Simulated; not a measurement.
# InCl: the cost of one run

Method: DFT PBE+D3(BJ), scalar-relativistic, plane waves, PAW.

### Step 1. The starting structure

Symmetry: Cmcm, No. 63, orthorhombic system. The conventional cell has a = 4.327 Å, b = 12.215 Å, c = 4.434 Å, α = 90.00°, β = 90.00°, γ = 90.00°. In (site symmetry m2m) has 5 Cl at 2.82 to 3.16 Å as nearest neighbours. Around Cl (site symmetry m2m) lie 5 In at 2.82 to 3.16 Å.

As a file:

```
In Cl
1.0
     2.16344   -6.10764    0.00000
     2.16344    6.10764    0.00000
     0.00000    0.00000    4.43370
In Cl
2 2
Direct
  0.39030 0.60970 0.75000
  0.60970 0.39030 0.25000
  0.84043 0.15957 0.25000
  0.15957 0.84043 0.75000
```

Source of the structure: the Materials Project (structure only).

(A quick probe on a coarse mesh, which set the mesh and smearing, is not shown.)

### Step 3. Relaxing cell and atoms

The input, input.yaml:

```yaml
crystal:
  lattice:
    - [2.1634359869, -6.1076366535, 0.0]
    - [2.1634359869, 6.1076366535, 0.0]
    - [0.0, 0.0, 4.43369647]
  atoms:
    - { symbol: In, position: [0.39030126, 0.60969874, 0.75] }
    - { symbol: In, position: [0.60969874, 0.39030126, 0.25] }
    - { symbol: Cl, position: [0.8404269, 0.1595731, 0.25] }
    - { symbol: Cl, position: [0.1595731, 0.8404269, 0.75] }
basis:
  ecutwfc: 420
kpoints:
  mp_grid: { grid: [8, 8, 6] }
hamiltonian:
  xc: pbe
  dispersion: d3bj
scf:
  occupations: { method: gaussian, width: 0.02 }
output:
  forces: true
  stress: true
  eigenvalues: true
  write_density: true
  write_potential: true
  elf: true
  volumetric_format: npy
relax:
  adjacent_minimum: "off"
  f_tol: 0.005
  max_steps: 80
  cell: { stress_tol: 0.05 }
```

Command:

```
> dft run input.yaml --threads 4 --pin off --max-ram 9216MiB --backend cpu --events-out ev --progress --plain --runs-dir out
```

Q: Estimate wall time and peak memory on 4 threads of Arm Neoverse V2, shared host.

About 16 s, with a peak of 0.56 GiB.
